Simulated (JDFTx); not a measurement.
# TiS2 (P-3m1) in JDFTx: settings compared

The runs below take TiS2 through single point, with LDA, PBEsol.

Everything below comes from runs of JDFTx 1.7.0 (patched build). Logs are shortened: lines on timing, memory, paths and dates and some standing lists are left out, and cuts for length are marked. The log counts tension as positive stress, the text compression.

### Step 1. The structure

It takes space group P-3m1 (No. 164, trigonal). Conventional cell: a = 3.412 Å, b = 3.412 Å, c = 5.695 Å, α = 90.00°, β = 90.00°, γ = 120.00°. Ti (site symmetry -3m) is surrounded by 6 S at 2.43 Å. S (site symmetry 3m) is surrounded by 3 Ti at 2.43 Å.

### Step 2. Single point, LDA

File TiS2.in:

```
include TiS2.lattice
coords-type Lattice
include TiS2.ionpos

ion-species pseudo/Ti.upf
ion-species pseudo/S.upf
elec-cutoff 42 336
elec-ex-corr lda-PW
kpoint-folding 9 9 5
elec-smearing Fermi 0.0018374661
elec-n-bands 18
electronic-SCF nIterations 100 energyDiffThreshold 1e-09
electronic-minimize nIterations 30 energyDiffThreshold 1e-7
converge-empty-states yes
forces-output-coords Cartesian

dump-name run.$VAR
dump End Ecomponents EigStats BandEigs Kpoints Forces Stress ElecDensity Dtot KEdensity
```

File TiS2.lattice:

```
lattice \
    6.4477455372    -3.2238727686     0.0000000000 \
    0.0000000000     5.5839114323     0.0000000000 \
    0.0000000000     0.0000000000    10.7619902797
```

File TiS2.ionpos:

```
ion Ti     0.0000000000     0.0000000000     0.0000000000 1
ion S      0.6666666667     0.3333333333     0.7500000000 1
ion S      0.3333333333     0.6666666667     0.2500000000 1
```

Potentials or basis: PseudoDojo-SR-LDA-0.4.1-standard with smoothed tails.

Command:

```sh
> jdftx -c 1 -i TiS2.in -o TiS2.out
```

Log:

```text
*************** JDFTx 1.7.0 (patched build) ***************

Input parsed successfully to the following command list (including defaults):

basis kpoint-dependent
converge-empty-states yes
coords-type Lattice
core-overlap-check vector
coulomb-interaction Periodic
davidson-band-ratio 1.1
dump End Forces ElecDensity KEdensity Dtot BandEigs EigStats Ecomponents Stress Kpoints
dump-name run.$VAR
elec-cutoff 42 336
elec-eigen-algo Davidson
elec-ex-corr lda-PW
elec-n-bands 18 1
elec-smearing Fermi 0.00183747
electronic-minimize  \
	dirUpdateScheme      FletcherReeves \
	linminMethod         DirUpdateRecommended \
	nIterations          30 \
	history              15 \
	knormThreshold       0 \
	maxThreshold         no \
	energyDiffThreshold  1e-07 \
	nEnergyDiff          2 \
	convergeAll          no \
	alphaTstart          1 \
	alphaTmin            1e-10 \
	updateTestStepSize   yes \
	alphaTreduceFactor   0.1 \
	alphaTincreaseFactor 3 \
	nAlphaAdjustMax      3 \
	wolfeEnergy          0.0001 \
	wolfeGradient        0.9 \
	abortOnFailedStep    no \
	fdTest               no
electronic-scf  \
	nIterations	100 \
	energyDiffThreshold	1e-09 \
	residualThreshold	1e-07 \
	mixFraction	0.5 \
	qMetric	0.8 \
	history	10 \
	nEigSteps	2 \
	eigDiffThreshold	1e-08 \
	mixedVariable	Density \
	qKerker	0.8 \
	qKappa	-1 \
	verbose	no \
	mixFractionMag	1.5
exchange-regularization WignerSeitzTruncated
fluid None
fluid-ex-corr lda-TF lda-PZ
fluid-gummel-loop 10 1.000000e-05
fluid-minimize  \
	dirUpdateScheme      PolakRibiere \
	linminMethod         DirUpdateRecommended \
	nIterations          100 \
	history              15 \
	knormThreshold       0 \
	maxThreshold         no \
	energyDiffThreshold  0 \
	nEnergyDiff          2 \
	convergeAll          no \
	alphaTstart          1 \
	alphaTmin            1e-10 \
	updateTestStepSize   yes \
	alphaTreduceFactor   0.1 \
	alphaTincreaseFactor 3 \
	nAlphaAdjustMax      3 \
	wolfeEnergy          0.0001 \
	wolfeGradient        0.9 \
	abortOnFailedStep    no \
	fdTest               no
fluid-solvent H2O 55.338 ScalarEOS \
	epsBulk 78.4 \
	pMol 0.92466 \
	epsInf 1.77 \
	Pvap 1.06736e-10 \
	sigmaBulk 4.62e-05 \
	Rvdw 2.61727 \
	Res 1.42 \
	tauNuc 343133 \
	poleEl 15 7 1
forces-output-coords Cartesian
ion Ti   0.000000000000000   0.000000000000000   0.000000000000000 1
ion S   0.666666666700000   0.333333333300000   0.750000000000000 1
ion S   0.333333333300000   0.666666666700000   0.250000000000000 1
ion-species pseudo/Ti.upf
ion-species pseudo/S.upf
ion-width 0
ionic-minimize  \
	dirUpdateScheme      L-BFGS \
	linminMethod         DirUpdateRecommended \
	nIterations          0 \
	history              15 \
	knormThreshold       0.0001 \
	maxThreshold         no \
	energyDiffThreshold  1e-06 \
	nEnergyDiff          2 \
	convergeAll          no \
	alphaTstart          1 \
	alphaTmin            1e-10 \
	updateTestStepSize   yes \
	alphaTreduceFactor   0.1 \
	alphaTincreaseFactor 3 \
	nAlphaAdjustMax      3 \
	wolfeEnergy          0.0001 \
	wolfeGradient        0.9 \
	abortOnFailedStep    no \
	fdTest               no
kpoint   0.000000000000   0.000000000000   0.000000000000  1.00000000000000
kpoint-folding 9 9 5
latt-move-scale 1 1 1
latt-scale 1 1 1
lattice  \
	   6.447745537200000   -3.223872768600000    0.000000000000000  \
	   0.000000000000000    5.583911432300000    0.000000000000000  \
	   0.000000000000000    0.000000000000000   10.761990279700001
lattice-minimize  \
	dirUpdateScheme      L-BFGS \
	linminMethod         DirUpdateRecommended \
	nIterations          0 \
	history              15 \
	knormThreshold       0 \
	maxThreshold         no \
	energyDiffThreshold  1e-06 \
	nEnergyDiff          2 \
	convergeAll          no \
	alphaTstart          1 \
	alphaTmin            1e-10 \
	updateTestStepSize   yes \
	alphaTreduceFactor   0.1 \
	alphaTincreaseFactor 3 \
	nAlphaAdjustMax      3 \
	wolfeEnergy          0.0001 \
	wolfeGradient        0.9 \
	abortOnFailedStep    no \
	fdTest               no
lcao-params -1 1e-06 0.00183747
pcm-variant GLSSA13
perturb-minimize  \
	nIterations            0 \
	algorithm              MINRES \
	residualTol            0.0001 \
	residualDiffThreshold  0.0001 \
	CGBypass               no \
	recomputeResidual      no
spintype no-spin
subspace-rotation-factor 1 yes
symmetries automatic
symmetry-threshold 0.0001

---------- Setting up symmetries ----------

Found 24 point-group symmetries of the bravais lattice
Found 12 space-group symmetries with basis
Applied RMS atom displacement 3.0395e-10 bohrs to make symmetries exact.

---------- Initializing the Grid ----------
R =
[      6.44775     -3.22387            0  ]
[            0      5.58391            0  ]
[            0            0       10.762  ]
unit cell volume = 387.471
G =
[   0.974478   0.562615         -0  ]
[          0    1.12523          0  ]
[          0         -0   0.583831  ]
Minimum fftbox size, Smin = [  56  56  92  ]
Chosen fftbox size, S = [  56  56  96  ]

---------- Initializing tighter grid for wavefunction operations ----------
R =
[      6.44775     -3.22387            0  ]
[            0      5.58391            0  ]
[            0            0       10.762  ]
unit cell volume = 387.471
G =
[   0.974478   0.562615         -0  ]
[          0    1.12523          0  ]
[          0         -0   0.583831  ]
Minimum fftbox size, Smin = [  40  40  64  ]
Chosen fftbox size, S = [  40  40  64  ]

---------- Exchange Correlation functional ----------
Initalized Slater LDA exchange.
Initalized Perdew-Wang LDA correlation.

---------- Setting up pseudopotentials ----------
Width of ionic core gaussian charges (only for fluid interactions / plotting) set to 0

Reading pseudopotential file 'pseudo/Ti.upf':
  'Ti' pseudopotential, 'SLA  PW   NOGX NOGC' functional
  Generated using ONCVPSP code by D. R. Hamann
  12 valence electrons, 4 orbitals, 6 projectors, 1001 radial grid points, with lMax = 2
    3S    l: 0   occupation:  2.0   eigenvalue: -2.288285
    3P    l: 1   occupation:  6.0   eigenvalue: -1.425511
    3D    l: 2   occupation:  2.0   eigenvalue: -0.164055
    4S    l: 0   occupation:  2.0   eigenvalue: -0.168820
  Core radius for overlap checks: 1.61 bohrs.

Reading pseudopotential file 'pseudo/S.upf':
  'S' pseudopotential, 'SLA  PW   NOGX NOGC' functional
  Generated using ONCVPSP code by D. R. Hamann
  6 valence electrons, 2 orbitals, 6 projectors, 1001 radial grid points, with lMax = 2
    3S    l: 0   occupation:  2.0   eigenvalue: -0.635064
    3P    l: 1   occupation:  4.0   eigenvalue: -0.261175
  Core radius for overlap checks: 1.67 bohrs.

Initialized 2 species with 3 total atoms.

Folded 1 k-points by 9x9x5 to 405 k-points.

---------- Setting up k-points, bands, fillings ----------
Reduced to 50 k-points under symmetry.
Computing the number of bands and number of electrons
Calculating initial fillings.
nElectrons:  24.000000   nBands: 18   nStates: 50

----- Setting up reduced wavefunction bases (one per k-point) -----
average nbasis = 5038.832 , ideal nbasis = 5037.406

---------- Setting up ewald sum ----------
Optimum gaussian width for ewald sums = 2.421788 bohr.
Real space sum over 1521 unit cells with max indices [  6  6  4  ]
Reciprocal space sum over 2873 terms with max indices [  6  6  8  ]

---------- Allocating electronic variables ----------
Initializing wave functions:  linear combination of atomic orbitals
Ti pseudo-atom occupations:   s ( 2 2 )  p ( 6 )  d ( 2 )
S pseudo-atom occupations:   s ( 2 )  p ( 4 )
	FillingsUpdate:  mu: +0.218923558  nElectrons: 24.000000
LCAOMinimize: Iter:   0  F: -78.8748073452951388  |grad|_K:  9.480e-03  alpha:  1.000e+00
	FillingsUpdate:  mu: +0.226390756  nElectrons: 24.000000
LCAOMinimize: Iter:   1  F: -78.9702634880655694  |grad|_K:  6.329e-03  alpha:  6.578e-02  linmin: -4.367e-01  cgtest:  8.905e-01
LCAOMinimize: Encountered beta<0, resetting CG.
[... 22 lines of inner loops ...]
LCAOMinimize: Iter:   9  F: -79.0245331565277809  |grad|_K:  2.630e-06  alpha:  4.944e-01  linmin: -2.917e-05  cgtest: -1.304e-05
	FillingsUpdate:  mu: +0.297066111  nElectrons: 24.000000
LCAOMinimize: Iter:  10  F: -79.0245331679271317  |grad|_K:  2.075e-07  alpha:  1.825e-01  linmin: -1.833e-04  cgtest: -2.156e-03
LCAOMinimize: Converged (|Delta F|<1.000000e-06 for 2 iters).

-------- Electronic minimization -----------
Will mix electronic density at each iteration.
	FillingsUpdate:  mu: +0.297066111  nElectrons: 24.000000
	FillingsUpdate:  mu: +0.284986748  nElectrons: 24.000000
SCF: Cycle:  0   F: -79.060608907079683   dF: -3.608e-02   |Residual|: 1.492e-01   |deigs|: 2.802e-02
	FillingsUpdate:  mu: +0.280173574  nElectrons: 24.000000
SCF: Cycle:  1   F: -79.125094374944453   dF: -6.449e-02   |Residual|: 8.078e-02   |deigs|: 5.686e-03
	FillingsUpdate:  mu: +0.271746001  nElectrons: 24.000000
SCF: Cycle:  2   F: -79.115621517569807   dF: +9.473e-03   |Residual|: 7.468e-02   |deigs|: 1.797e-02
	FillingsUpdate:  mu: +0.276857687  nElectrons: 24.000000
SCF: Cycle:  3   F: -79.138277771909799   dF: -2.266e-02   |Residual|: 1.874e-02   |deigs|: 9.430e-03
	FillingsUpdate:  mu: +0.278229223  nElectrons: 24.000000
SCF: Cycle:  4   F: -79.138026372742473   dF: +2.514e-04   |Residual|: 8.321e-03   |deigs|: 1.142e-03
	FillingsUpdate:  mu: +0.278093767  nElectrons: 24.000000
SCF: Cycle:  5   F: -79.138377216762592   dF: -3.508e-04   |Residual|: 1.755e-03   |deigs|: 3.243e-04
	FillingsUpdate:  mu: +0.278126423  nElectrons: 24.000000
SCF: Cycle:  6   F: -79.138383320694004   dF: -6.104e-06   |Residual|: 9.603e-04   |deigs|: 9.609e-05
	FillingsUpdate:  mu: +0.278182768  nElectrons: 24.000000
SCF: Cycle:  7   F: -79.138384535181373   dF: -1.214e-06   |Residual|: 2.876e-04   |deigs|: 7.602e-05
	FillingsUpdate:  mu: +0.278199031  nElectrons: 24.000000
SCF: Cycle:  8   F: -79.138384733439821   dF: -1.983e-07   |Residual|: 1.214e-04   |deigs|: 4.097e-05
	FillingsUpdate:  mu: +0.278198523  nElectrons: 24.000000
SCF: Cycle:  9   F: -79.138384831414555   dF: -9.797e-08   |Residual|: 7.710e-05   |deigs|: 2.401e-05
	FillingsUpdate:  mu: +0.278196028  nElectrons: 24.000000
SCF: Cycle: 10   F: -79.138384866439281   dF: -3.502e-08   |Residual|: 3.817e-05   |deigs|: 2.016e-05
	FillingsUpdate:  mu: +0.278196290  nElectrons: 24.000000
SCF: Cycle: 11   F: -79.138384875044423   dF: -8.605e-09   |Residual|: 9.559e-06   |deigs|: 1.388e-05
	FillingsUpdate:  mu: +0.278196986  nElectrons: 24.000000
SCF: Cycle: 12   F: -79.138384877358916   dF: -2.314e-09   |Residual|: 3.739e-06   |deigs|: 1.571e-05
	FillingsUpdate:  mu: +0.278196745  nElectrons: 24.000000
SCF: Cycle: 13   F: -79.138384878197911   dF: -8.390e-10   |Residual|: 2.233e-06   |deigs|: 1.361e-05
	FillingsUpdate:  mu: +0.278196691  nElectrons: 24.000000
SCF: Cycle: 14   F: -79.138384878524548   dF: -3.266e-10   |Residual|: 1.206e-06   |deigs|: 1.450e-05
SCF: Converged (|Delta E|<1.000000e-09 for 2 iters).

Setting wave functions to eigenvectors of Hamiltonian
Converging empty states (this may take a while): |deigs|: 1.037e-04

# Stress tensor in Cartesian coordinates [Eh/a0^3]:
[  0.000230795            0            0  ]
[            0  0.000230795            0  ]
[            0            0  0.000180218  ]

# Ionic positions in lattice coordinates:
ion Ti   0.000000000000000   0.000000000000000   0.000000000000000 1
ion S   0.666666666666667   0.333333333333333   0.750000000000000 1
ion S   0.333333333333333   0.666666666666667   0.250000000000000 1

# Forces in Cartesian coordinates:
force Ti  -0.000000000000000  -0.000000000000000  -0.000000000000000 1
force S   0.000000000000000   0.000000000000000   0.008394785623277 1
force S  -0.000000000000000  -0.000000000000000  -0.008394785623276 1

# Energy components:
   Eewald =      -51.0485373280017427
       EH =       23.3831629218782275
     Eloc =      -73.4139003584536596
      Enl =        3.5189868228328294
      Exc =      -14.9343835259872524
 Exc_core =        2.4726912353861046
       KE =       30.8838175771121293
-------------------------------------
     Etot =      -79.1381626552333728
       TS =        0.0002222232911723
-------------------------------------
        F =      -79.1383848785245476

IonicMinimize: Iter:   0  F: -79.138384878524548  |grad|_K:  3.957e-03
IonicMinimize: None of the convergence criteria satisfied after 0 iterations.

#--- Lowdin population analysis ---
# oxidation-state Ti +0.761
# oxidation-state S -0.307 -0.307

Dumping 'run.eigStats' ...
	eMin: -1.816953 at state 0 ( [ +0.000000 +0.000000 +0.000000 ] spin 0 )
	HOMO: +0.277522 at state 3 ( [ +0.000000 +0.111111 +0.000000 ] spin 0 )
	mu  : +0.278196
	LUMO: +0.278694 at state 0 ( [ +0.000000 +0.000000 +0.000000 ] spin 0 )
	eMax: +0.572898 at state 25 ( [ +0.111111 +0.111111 +0.400000 ] spin 0 )
	HOMO-LUMO gap: +0.001172
	Optical gap  : +0.018241 at state 2 ( [ +0.000000 +0.000000 +0.400000 ] spin 0 )
Done!
```

It took 4.3 min on 1 thread of Intel Xeon Platinum 8488C (Sapphire Rapids), shared host; peak memory 0.35 GiB.

What came out:

```yaml
Free_energy: -2153.4652 eV
Pressure: -6.3 GPa
Largest_force: 0.432 eV/Å
Band_gap_on_the_k_mesh: none (metal or under the smearing width)
Loewdin_charges: Ti +0.76; S -0.31 e
```

Forces on the atoms (eV/Å):
```
Ti   0.000  0.000  0.000
S    0.000  0.000  0.432
S    0.000  0.000 -0.432
```

Stress tensor (GPa, compression positive):
```
-6.79  0.00  0.00
 0.00 -6.79  0.00
 0.00  0.00 -5.30
```

### Step 3. Single point, PBEsol

File TiS2.in:

```
lattice \
    3.4120000000    -1.7060000000     0.0000000000 \
    0.0000000000     2.9548786777     0.0000000000 \
    0.0000000000     0.0000000000     5.6950000000
latt-scale 1.889726124626 1.889726124626 1.889726124626
coords-type Lattice
ion Ti     0.0000000000     0.0000000000     0.0000000000 1
ion S      0.6666666667     0.3333333333     0.7500000000 1
ion S      0.3333333333     0.6666666667     0.2500000000 1

ion-species pseudo/Ti.upf
ion-species pseudo/S.upf
elec-cutoff 42 336
elec-ex-corr gga-PBEsol
kpoint-folding 9 9 5
elec-smearing Fermi 0.0018374661
elec-n-bands 18
electronic-SCF nIterations 100 energyDiffThreshold 1e-09
electronic-minimize nIterations 30 energyDiffThreshold 1e-7
converge-empty-states yes
forces-output-coords Cartesian

dump-name run.$VAR
dump End Ecomponents EigStats BandEigs Kpoints Forces Stress ElecDensity
```

Potentials or basis: PseudoDojo-SR-PBEsol-0.4.1-standard with smoothed tails.

Command:

```sh
> jdftx -c 1 -i TiS2.in -o TiS2.out
```

Wall time 4.8 min (1 thread of Arm Neoverse V2, shared host); peak memory 0.34 GiB.

The run converged. Its results:

```
Free energy            : -2148.2302 eV
Pressure               : -3.6 GPa
Largest force          : 0.275 eV/Å
Band gap on the k mesh : none (metal or under the smearing width)
Loewdin charges        : Ti +0.77; S -0.31 e
```

Forces on the atoms (eV/Å):
```
Ti   0.000  0.000  0.000
S    0.000  0.000  0.275
S    0.000  0.000 -0.275
```

Stress tensor (GPa, compression positive):
```
-4.11  0.00  0.00
 0.00 -4.11  0.00
 0.00  0.00 -2.52
```

Levels at points of the mesh, in eV from the Fermi level:
```
           k point  band 8  band 9  band 10  band 11  band 12  band 13  band 14  band 15  band 16  band 17
(0.00, 0.00, 0.00)   -2.76   -2.76    -0.01     0.09     0.09     0.49     0.49     0.89     3.48     3.48
```

Caveat: the atomic charges don't sum to the cell's charge; the empty levels aren't tightly converged.

### Step 4. For comparison

An earlier run on the cell as given: functional PBE; potentials or basis PseudoDojo-SR-PBE-0.5-standard with smoothed tails; cutoff 1143 eV; density cutoff 9143 eV; k mesh 9 × 9 × 5; occupations fermi-dirac, width 0.05 eV; no spin polarisation.

* Pressure: 0.4 GPa
* Largest force: 0.134 eV/Å
* Band gap on the k mesh: none (metal or under the smearing width)
* Loewdin charges: Ti +0.80; S -0.33 e

### Step 5. Summary

| level | potentials or basis | gap on the mesh (eV) | pressure (GPa) | largest force (eV/Å) |
| --- | --- | --- | --- | --- |
| LDA | PseudoDojo-SR-LDA-0.4.1-standard with smoothed tails | none | -6.3 | 0.43 |
| PBEsol | PseudoDojo-SR-PBEsol-0.4.1-standard with smoothed tails | none | -3.6 | 0.28 |
| PBE | PseudoDojo-SR-PBE-0.5-standard with smoothed tails | none | 0.4 | 0.13 |

Alike in all rows: task single point; no spin polarisation; cell as given; k mesh 9 × 9 × 5; cutoff (eV) 1143; smearing fermi-dirac 0.05 eV.

Caveats: the empty levels aren't tightly converged (some runs).

Absolute energies hang on the potentials; compare differences alone.
